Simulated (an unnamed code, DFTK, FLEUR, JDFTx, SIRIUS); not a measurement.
## SiRu: 5 runs at one level of theory

```
CELL_PARAMETERS angstrom
2.91612 0.00000 0.00000
0.00000 2.91612 0.00000
0.00000 0.00000 2.91612
ATOMIC_POSITIONS crystal
Ru 0.99324 0.98727 0.99249
Si 0.49619 0.51272 0.50974
```

The cell comes from a database or a generator and needn't be the stable form of this composition.

Atoms were shifted at random by some hundredths of an Å from the given cell, which wasn't relaxed again for these runs.

Alike in all runs: task single point; functional PBEsol; k mesh 9 × 9 × 9; occupations fermi-dirac, width 0.05 eV; no spin polarisation; no spin-orbit coupling. Pressure is positive in compression and, in plane waves, holds the error of the finite cutoff.

```json
{"program and potentials": "DFTK, PseudoDojo SR PBEsol 0.4.1 standard (PBEsol)", "plane-wave cutoff (eV)": "1143", "notes": "-", "pressure (GPa)": "-0.55", "largest force (eV/Å)": "0.448", "energy over the undisturbed cell (meV/atom)": "10.07"}
{"program and potentials": "SIRIUS, PseudoDojo 0.4.1 PBEsol standard (scalar relativistic)", "plane-wave cutoff (eV)": "1152", "notes": "-", "pressure (GPa)": "-0.54", "largest force (eV/Å)": "0.448", "energy over the undisturbed cell (meV/atom)": "10.07"}
{"program and potentials": "FLEUR, all-electron, FLAPW", "plane-wave cutoff (eV)": "-", "notes": "-", "pressure (GPa)": "-", "largest force (eV/Å)": "0.440", "energy over the undisturbed cell (meV/atom)": "9.94"}
{"program and potentials": "unnamed code, all-electron LAPW, scalar-relativistic", "plane-wave cutoff (eV)": "-", "notes": "-", "pressure (GPa)": "-0.71", "largest force (eV/Å)": "0.439", "energy over the undisturbed cell (meV/atom)": "-"}
{"program and potentials": "JDFTx, PseudoDojo-SR-PBEsol-0.4.1-standard with smoothed tails", "plane-wave cutoff (eV)": "1143", "notes": "-", "pressure (GPa)": "-0.55", "largest force (eV/Å)": "0.448", "energy over the undisturbed cell (meV/atom)": "10.07"}
```

Force on atom 2 (Si), eV/Å:

| program and potentials | x | y | z |
| --- | --- | --- | --- |
| DFTK, PseudoDojo SR PBEsol 0.4.1 standard (PBEsol) | -0.043 | -0.368 | -0.251 |
| SIRIUS, PseudoDojo 0.4.1 PBEsol standard (scalar relativistic) | -0.043 | -0.368 | -0.251 |
| FLEUR, all-electron, FLAPW | -0.042 | -0.362 | -0.247 |
| unnamed code, all-electron LAPW, scalar-relativistic | -0.042 | -0.361 | -0.246 |
| JDFTx, PseudoDojo-SR-PBEsol-0.4.1-standard with smoothed tails | -0.043 | -0.368 | -0.251 |

The pressure spans -0.71 (unnamed code, all-electron LAPW, scalar-relativistic) to -0.54 GPa (SIRIUS, PseudoDojo 0.4.1 PBEsol standard (scalar relativistic)), with all-electron results at -0.71.

Differences between rows come from potentials, basis sets and numerical settings, since the functional is the same but for its coding. Runs on potential files found faulty are left out.

The forces pull Si back towards the centre of its Ru cage. They run almost exactly antiparallel to the displacement of the Si sublattice against the Ru sublattice, with nearly the same stiffness along each axis. This is the response expected of the triply degenerate zone-centre optic mode of a CsCl-type lattice, and the energy rise of about 10.07 meV/atom fits a nearly harmonic well. The restoring force probably reflects Ru 4d–Si 3p bonding together with short-range repulsion, since an off-centre shift compresses some Ru–Si contacts while stretching others.

The plane-wave codes agree on the forces to the printed digits, and the all-electron codes nearly do so with each other. The slightly stiffer response in the former therefore probably comes from the pseudopotentials they share. The small negative pressures suggest that the cell is slightly larger than its PBEsol equilibrium size. Because both sublattices move rigidly, the results support stability against this relative shift only, and say nothing about zone-boundary phonons or shear.

Wall-clock times with 2 atoms in the input: PBEsol single point in the unnamed code, 40 s, on one thread. The hosts were shared with other jobs. The unnamed code was a development build.
